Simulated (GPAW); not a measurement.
Crystal: Al.

```
Al
1.0
    -1.57590    1.65692    1.65798
     1.47948   -1.59764    1.50228
     1.61445    1.63620   -1.59870
Al
1
Direct
  0.00000 0.00000 0.00000
```

The cell isn't the ideal one: cell sheared at random, sigma 0.03, atoms nudged by 0.01 Å.

| Quantity | Value |
| --- | --- |
| Program | GPAW 26.7.0 |
| Task | relaxation of cell and atoms |
| Functional | PBE |
| Dispersion | D4 |
| Potentials or basis | GPAW PAW data sets (gpaw-data 1.2.1) |
| Cutoff | 600 eV |
| Basis | pw |
| k mesh | 8 × 9 × 8 |
| Occupations | fermi-dirac, width 0.05 eV |
| Spin | no spin polarisation |

At the start: pressure 0.9 GPa; volume 16.08 Å³/atom.

Q: How do energy, volume and symmetry change on relaxing?

A: Over 20 steps the energy falls by 132.9 meV/atom and the volume is 15.90 Å³/atom (-1.1 %); space group P-1 (No. 2, to 0.05 Å).

The path:
```csv
step,energy change (eV),largest force (eV/Å),pressure (GPa),volume (Å³)
1,0.0000,0.0000,0.91,16.08
2,-0.0067,0.0000,0.44,16.14
3,-0.0202,0.0000,-0.68,16.29
4,-0.0345,0.0000,-1.15,16.43
5,-0.0415,0.0000,-0.96,16.41
6,-0.0793,0.0000,-0.42,16.25
7,-0.0806,0.0000,-0.38,16.23
8,-0.0835,0.0000,0.05,16.11
9,-0.0956,0.0000,0.63,15.94
10,-0.1128,0.0000,0.66,15.87
11,0.1932,0.0000,11.23,15.65
12,-0.1173,0.0000,-0.30,16.01
13,-0.1210,0.0000,0.00,15.95
14,-0.1250,0.0000,0.17,15.91
15,-0.1267,0.0000,0.39,15.90
16,-0.1322,0.0000,-0.18,15.96
17,-0.1324,0.0000,-0.25,15.97
18,-0.1327,0.0000,-0.15,15.95
19,-0.1327,0.0000,-0.09,15.93
20,-0.1329,0.0000,0.05,15.90
```

Final structure:
```
CELL_PARAMETERS angstrom
-1.38851 2.02118 1.40471
1.36205 -1.98516 1.37450
1.43535 2.07161 -1.41630
ATOMIC_POSITIONS crystal
Al 0.00000 0.00000 0.00000
```

Caveat: the real-space grid changes only in steps as the cell moves; pairwise dispersion overbinds metals, which lowers pressure and volume.

Cost: the PBE+D4 cell relaxation behind this took 3.1 min (wall time) on one thread of Intel Xeon 6975P-C (Granite Rapids). The host was shared with other jobs.
